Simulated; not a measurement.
# What a change of settings does to a run on CuPt

Structure from Materials Project entry mp-644311 (possibly hypothetical), not relaxed further. The listed cell was then made from it by scaling, straining or moving an atom.

First run: DFT, r2SCAN, all-electron LAPW, scalar-relativistic.

Command: `dft run input.yaml --threads 1 --pin off --max-ram 2048MiB --backend cpu --events-out ev --progress --plain --runs-dir out` The run took 2.9 min on 1 thread of Intel(R) Xeon(R) Platinum 8488C (Sapphire Rapids), on a shared host, peak memory 1.9 GiB.

```yaml
crystal:
  lattice:
    - [1.3802239865, 0.7968726902, 4.3003094872]
    - [-1.3802239865, 0.7968726902, 4.3003094872]
    - [0.0, -1.5937453804, 4.3003094872]
  atoms:
    - { symbol: Cu, position: [0.0, 0.0, 0.0] }
    - { symbol: Pt, position: [0.5, 0.5, 0.5] }
kpoints:
  mp_grid: { grid: [17, 17, 17] }
scf:
  occupations: { method: fermi_dirac, width: 0.08 }
hamiltonian:
  xc: r2scan
  pseudopotentials: { kind: all_electron, lapw: { basis_error: 0.0005 } }
output:
  forces: true
  stress: true
  eigenvalues: true
```

Result: converged; pressure -8.15 GPa; 13 SCF iterations.

Spin polarisation is left out, and whether a magnetic state lies lower isn't shown here.

No spin–orbit coupling, which matters for the heavy atoms here.

A second run of a changed input logged this at its end:

```
  max |Σ_I F_I| component: 1.90e-25 eV/Å
--- Stress (GPa, compression-positive) ---
      -15.354667       0.000000       0.000000
       -0.000000     -15.354667       0.000000
        0.000000       0.000000      17.497162
  P = ⅓ Tr σ = -4.4041 GPa (-44.041 kbar)
--- Band table (eV) ---
  k-point 0: bands = ["-284.7150", "-284.6310", "-284.6310", "-284.4214", "-284.4214", "-94.3961", "-77.3721", "-50.3430", "-50.1726", "-50.1726", "-44.6541", "-44.6071", "-44.6071", "-44.4732", "-44.4732", "-44.2684", "-44.2649", "-31.8670", "-30.4516", "-30.4516", "12.3544", "15.9753", "18.7277", "18.7277", "18.8684", "18.8684", "18.9297", "20.3160", "20.3160", "21.6068", "21.6068", "21.7620", "27.4481", "39.2088", "40.3564", "40.3564", "40.7278"]
```

What was wrong with the input?

One k-point for a small cell, by this change (others could give a like log):
```diff
@@ -8,7 +8,8 @@
     - { symbol: Pt, position: [0.5, 0.5, 0.5] }
 kpoints:
-  mp_grid: { grid: [17, 17, 17] }
+  mp_grid: { grid: [1, 1, 1] }
 scf:
   occupations: { method: fermi_dirac, width: 0.08 }
+  max_iter: 100
 hamiltonian:
   xc: r2scan
```
